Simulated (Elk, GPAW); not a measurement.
**Equation of state of InP under PBE+D3(BJ)**

```cif
data_structure
_symmetry_space_group_name_H-M 'P 1'
_symmetry_Int_Tables_number 1
_cell_length_a 4.1444
_cell_length_b 4.1444
_cell_length_c 4.1444
_cell_angle_alpha 60.000
_cell_angle_beta 60.000
_cell_angle_gamma 60.000
_cell_volume 50.33
loop_
_atom_site_label
_atom_site_type_symbol
_atom_site_fract_x
_atom_site_fract_y
_atom_site_fract_z
_atom_site_occupancy
In1 In 0.00000 0.00000 0.00000 1
P1 P 0.75000 0.75000 0.75000 1
```

The cell was scaled at fixed shape and fractions and run with Elk, all-electron APW+lo, large basis; PBE+D3(BJ), k mesh 6 × 6 × 6 on the cell of 2 atoms, fermi-dirac occupations of 0.05 eV, no spin polarisation, no spin-orbit coupling. Energies are those that the program minimises, any entropy of the smearing included.

```csv
V (Å³/atom),energy over the lowest row (meV/atom)
23.6566,34.67
24.1600,18.25
24.6633,?
25.1666,1.45
25.6700,0.00
26.1733,2.49
26.6766,8.55
```

Q: Fit the third-order Birch-Murnaghan form, give V0, B0 and B′, and predict the energy left open.

A: With y = (V0/V)^(2/3), E = E0 + (9 V0 B0/16) [(y - 1)³ B′ + (y - 1)² (6 - 4y)]. Least squares through the rows shown give V0 = 25.5959 Å³/atom, E0 = -0.05 meV, B0 = 65.31 GPa (1 eV/Å³ = 160.218 GPa) and B′ = 4.64, with a largest miss of 0.01 meV. At V = 24.6633 the form with these constants gives 7.38 meV; the run gave 7.38 meV an atom. Other set-ups at this level, from all their volumes (Å³/atom, GPa): GPAW, GPAW PAW data sets (gpaw-data 1.2.1): V0 25.493, B0 66.08. Measured volume: 25.26 Å³/atom (pmc:5775340, doi:10.1038/s41598-018-19679-2), so the fit lies +1.3 % from it. The runs are for a static lattice.

The fit describes a moderately stiff, polar-covalent solid whose energy climbs faster on compression than on expansion. Shortening the In-P bonds raises the Pauli repulsion between closed shells and the kinetic energy of the bonding electrons, whereas stretching them only gradually loses sp³ overlap; B′ = 4.64 expresses the same anharmonicity. The equilibrium volume lies above the measured one, which suggests that the dispersion term doesn't fully offset the usual underbinding of PBE in semiconductors with heavier atoms. Zero-point and thermal expansion would probably widen that gap. The bulk modulus is also somewhat below the accepted experimental value, as expected when the bonds are too long.

GPAW gives a smaller volume and a slightly higher modulus, the usual pairing, and the offset probably stems from the data sets or basis. The match at the omitted volume shows that the curve is smooth enough for interpolation, not that the functional is accurate. Nothing here locates the pressure-driven transition to the rock-salt phase, which would need that phase's own energy curve.

Wall times with 2 atoms in the input: PBE+D3(BJ) equation of state in GPAW, 52 s on one thread of Arm Neoverse V2. The hosts were shared, so the times are rough.
